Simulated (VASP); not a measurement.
# BaTiO₃: density of states

BaTiO₃, Amm2 (no. 38), 5 atoms in the cell. PBEsol; PAW potentials Ba_sv, Ti_sv, O (PBE set).

## Input

INCAR.step1:
```
GGA = PS
ISMEAR = 0
SIGMA = 0.03
LWAVE = False
LCHARG = True
NBANDS = 42
PREC = Accurate
LASPH = True
LREAL = False
ALGO = Normal
EDIFF = 1E-6
NELM = 120
GGA_COMPAT = False
ENCUT = 640
EFERMI = MIDGAP
LMAXMIX = 4
KPAR = 8
```

INCAR.step2, as INCAR.step1 but for:
```
- ISMEAR = 0
- SIGMA = 0.03
- LCHARG = True
+ ISMEAR = -5
+ LCHARG = False
+ NEDOS = 4001
+ LORBIT = 11
+ EMIN = -12.4367
+ EMAX = 12.5633
+ ICHARG = 11
```

KPOINTS.step1:
```
k-points
0
Gamma
  6 6 6
```

KPOINTS.step2:
```
Automatic mesh
0
Gamma
  16 16 16
  0 0 0
```

POSCAR:
```
BaTiO3
1.0
    3.9855000000      0.0000000000      0.0000000000
    0.0000000000      2.8369000000      2.8451500000
    0.0000000000     -2.8369000000      2.8451500000
Ba Ti O
1 1 3
Direct
    0.0000000000      0.0000000000      0.0000000000
    0.5000000000      0.5124000000      0.5124000000
    0.5000000000      0.9918400000      0.5052400000
    0.5000000000      0.5052400000      0.9918400000
    0.0000000000      0.4874000000      0.4874000000
```

Commands (each step's output is kept before the next begins):
```
cat potpaw_PBE.64/Ba_sv/POTCAR potpaw_PBE.64/Ti_sv/POTCAR potpaw_PBE.64/O/POTCAR > POTCAR
cp INCAR.step1 INCAR
cp KPOINTS.step1 KPOINTS
mpirun -np 8 vasp_std > vasp.out
cp INCAR.step2 INCAR
cp KPOINTS.step2 KPOINTS
mpirun -np 8 vasp_std > vasp.out
```

## Result

- Gap on the mesh (eV): 1.805
- Fermi level (eV): 4.563

Limits: Spin-orbit coupling is off, though it shifts bands of the heavy elements by a tenth of an eV to more than one.

VASP 6.6.1 took 156 s on 8 cores (Intel Xeon 6975P-C (Granite Rapids)), a shared host.
